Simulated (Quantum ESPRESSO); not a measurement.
# SnS2 (Berndtite-2T): phonons with WC

SnS2 (Berndtite-2T):

```xyz
3
Lattice="3.6390 0.0000 0.0000 -1.8195 3.1515 0.0000 0.0000 0.0000 5.8680" Properties=species:S:1:pos:R:3 pbc="T T T"
Sn    0.0000    0.0000    0.0000
S     1.8195    1.0505    4.4010
S     0.0000    2.1010    1.4670
```

* Program: Quantum ESPRESSO 7.5
* Task: phonons
* Functional: WC
* Potentials or basis: PseudoDojo 0.4.1 SR PBE standard
* Cutoff: 980 eV
* Density cutoff: 3918 eV
* k mesh: 6 × 6 × 4, shifted
* Occupations: fermi-dirac, width 0.05 eV
* Spin: no spin polarisation
* Mixing beta: 0.5
* Most SCF iterations: 120
* SCF threshold: 6e-10 Ry

The relaxed volume is 23.31 Å³/atom. The relaxed cell is a = 3.667 Å, b = 3.667 Å, c = 6.006 Å, α = 90.00°, β = 90.00°, γ = 120.00°, the space group after relaxing (to 0.05 Å) is P-3m1 (No. 164) and the pressure after relaxing is 0.0 GPa. The electronic dielectric tensor (diagonal) is 9.25, 9.25, 5.93, the born charges (mean of the diagonal) is Sn +3.88; S -2.01 e and the highest phonon frequency at Γ, LO-TO splitting left out is 336 cm⁻¹. The static dielectric tensor (diagonal) is 19.70, 19.70, 6.37.

Step by step:
```tsv
step	energy change (eV)	largest force (eV/Å)	pressure (GPa)	volume (Å³)
1	0.0000	0.2095	2.03	67.30
2	-0.0076	0.0596	0.93	67.99
3	-0.0095	0.0429	0.12	68.57
4	-0.0097	0.0443	0.05	68.66
5	-0.0098	0.0382	0.02	68.74
6	-0.0099	0.0264	0.00	68.83
7	-0.0100	0.0088	0.00	68.95
8	-0.0101	0.0013	0.00	69.01
9	-0.0102	0.0041	0.01	69.07
10	-0.0102	0.0088	0.02	69.16
11	-0.0104	0.0128	0.02	69.27
12	-0.0105	0.0154	0.03	69.43
13	-0.0107	0.0154	0.03	69.66
14	-0.0108	0.0094	0.02	69.93
15	-0.0108	0.0049	0.01	69.95
16	-0.0108	0.0003	0.00	69.93
```

Final structure:
```cif
data_structure
_symmetry_space_group_name_H-M 'P 1'
_symmetry_Int_Tables_number 1
_cell_length_a 3.6666
_cell_length_b 3.6666
_cell_length_c 6.0064
_cell_angle_alpha 90.000
_cell_angle_beta 90.000
_cell_angle_gamma 120.000
_cell_volume 69.93
loop_
_atom_site_label
_atom_site_type_symbol
_atom_site_fract_x
_atom_site_fract_y
_atom_site_fract_z
_atom_site_occupancy
Sn1 Sn 0.00000 0.00000 0.00000 1
S1 S 0.66667 0.33333 0.75400 1
S2 S 0.33333 0.66667 0.24600 1
```

Levels at points of the mesh, in eV from the valence-band top:
| k point | band 11 | band 12 | band 13 | band 14 | band 15 | band 16 |
| --- | --- | --- | --- | --- | --- | --- |
| (0.00, 0.00, 0.12) | -0.28 | -0.22 | -0.22 | 2.08 | 3.62 | 5.35 |

Phonon frequencies in cm⁻¹ (negative: imaginary):
```tsv
q point	frequencies
(0.000, 0.000, 0.000)	2 4 4 200 200 202 202 301 336
```

Electronic dielectric tensor:
```
9.25 0.00 0.00
0.00 9.25 0.00
0.00 0.00 5.93
```

Born effective charge tensors (e):
atom 1, Sn
```
4.95 0.00 0.00
0.00 4.95 0.00
0.00 0.00 1.72
```
atom 2, S
```
-2.58  0.00  0.00
 0.00 -2.58  0.00
 0.00  0.00 -0.86
```
atom 3, S
```
-2.58  0.00  0.00
 0.00 -2.58  0.00
 0.00  0.00 -0.86
```

Optical modes at Γ, degenerate ones joined, polar ones without the macroscopic field:
```tsv
cm⁻¹	components	symmetry	active in	IR intensity, summed ((D/Å)²/amu)
200	2	Eg	Raman	0.00
202	2	Eu	IR	27.93
301	1	A1g	Raman	0.00
336	1	A2u	IR	1.64
```

Zone-centre frequencies without and with the macroscopic field along z (cm⁻¹):
|  | optical modes in rising order |
| --- | --- |
| without | 200 200 202 202 301 336 |
| with the field | 200 200 202 202 301 348 |

Static dielectric tensor, electrons and zone-centre modes:
```
19.70  0.00  0.00
 0.00 19.70  0.00
 0.00  0.00  6.37
```

Run time: 21 min on 1 thread of Arm Neoverse V1 (shared host), peak memory 0.1 GiB.

Caveat: the mesh is thin for the dielectric tensor, Born charges and intensities, which usually come out too large; the potentials were made for another functional, which shifts forces and pressure; the layers were relaxed without a dispersion term, so their spacing and the soft interlayer modes are unreliable; the Born charges break their sum rule by 0.14 e, a sign of too thin a mesh; this functional lacks dispersion, which binds the layers, so the pressure and a relaxed spacing across them are unreliable.
